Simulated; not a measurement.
Input and command of a plane-wave DFT calculation:

```yaml
crystal:
  lattice:
    - [3.4536138013, 0.0, 0.2265570654]
    - [-1.7268069007, 2.9909172868, -0.1132785327]
    - [1.04153776, 0.0, 15.8771]
  atoms:
    - { symbol: In, position: [0.6666666667, 0.3333333333, 0.590021] }
    - { symbol: In, position: [0.6666666667, 0.3333333333, 0.409979] }
    - { symbol: O, position: [0.0, 0.0, 0.639867] }
    - { symbol: O, position: [0.0, 0.0, 0.360133] }
basis:
  ecutwfc: 420
kpoints:
  mp_grid: { grid: [12, 12, 2] }
hamiltonian:
  xc: pbesol
scf:
  occupations: { method: gaussian, width: 0.03 }
output:
  forces: true
  stress: true
  eigenvalues: true
```

```bash
dft run input.yaml --threads 1 --pin off --max-ram 2560MiB --backend cpu --events-out ev --progress --plain --runs-dir out
```

Processor: Intel(R) Xeon(R) Platinum 8259CL CPU @ 2.50GHz (Skylake/Cascade Lake), 1 thread, on a host shared with other jobs.

**Question.** Estimate time, memory and problem size.

**Answer.** About 36 s on 1 thread of Intel(R) Xeon(R) Platinum 8259CL CPU @ 2.50GHz (Skylake/Cascade Lake), with other jobs on the host, peak memory 0.58 GiB. It solves 23 bands at 86 k points (the mesh reduced by symmetry) with about 3167 plane waves, in 7 SCF iterations.
